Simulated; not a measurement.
Runs of the program on YSi. Symmetry: Cmcm, No. 63, orthorhombic system. The conventional cell has a = 4.287 Å, b = 10.568 Å, c = 3.834 Å, α = 90.00°, β = 90.00°, γ = 90.00°. Around Y (site symmetry m2m) lie 7 Si at 2.96 to 3.13 Å. Si (site symmetry m2m) is surrounded by 2 Si at 2.49 Å. The cell is a database's computed one.

```csv
task,level,U,cell,k mesh,cutoff (eV),points for each segment of the path,hubbard projectors,double counting,gap on the mesh (eV),pressure (GPa),largest force (eV/Å)
phonons,PBE,-,as given,6 × 6 × 6,420,-,-,-,none,-,-
band structure,r2SCAN+U,Y d U = 6.2 eV,as given,7 × 7 × 7,500,14,ortho-atomic (the default),fll (the default),none,8.7,(a)
relaxation of cell and atoms,PBEsol+D3(BJ),-,relaxed,7 × 7 × 7,420,-,-,-,-,0.0,-
band structure,RPBE,-,as given,7 × 7 × 7,420,14,-,-,none,1.9,0.05
```

Alike in all rows: potentials or basis built-in PAW; no spin polarisation; smearing fermi-dirac 0.05 eV.

Task: Fill in the values left out.

Result: (a) 0.35.

Caveats: the PAW data sets come from PBE, with cores solved anew for the run's functional, which leaves a small shift of forces and pressure (some runs); U without spin polarisation on a metal has little footing (some runs); the U is typed as a test and isn't derived for this compound (some runs); the plane-wave basis is chosen anew once the cell has moved, so the energies of steps on either side of that aren't comparable (some runs).

A k mesh can miss the band edges, and the runs leave out spin-orbit coupling on Y.

A gap of «none» marks a metal or a gap under the smearing width.

Wall times: RPBE band structure (4 atoms), 13 s; PBEsol+D3(BJ) cell relaxation (4 atoms), 27 s; r2SCAN+U band structure (4 atoms), 40 s; PBE phonon run, 51 s. They ran on 2 threads of Arm Neoverse N1. Launch command: `dft run input.yaml --threads 2 --pin off --max-ram 5120MiB --backend cpu --events-out ev --progress --plain --runs-dir out`. The times give a sense of scale, and aren't a controlled comparison. The hosts were shared with other jobs. The program was a development build.
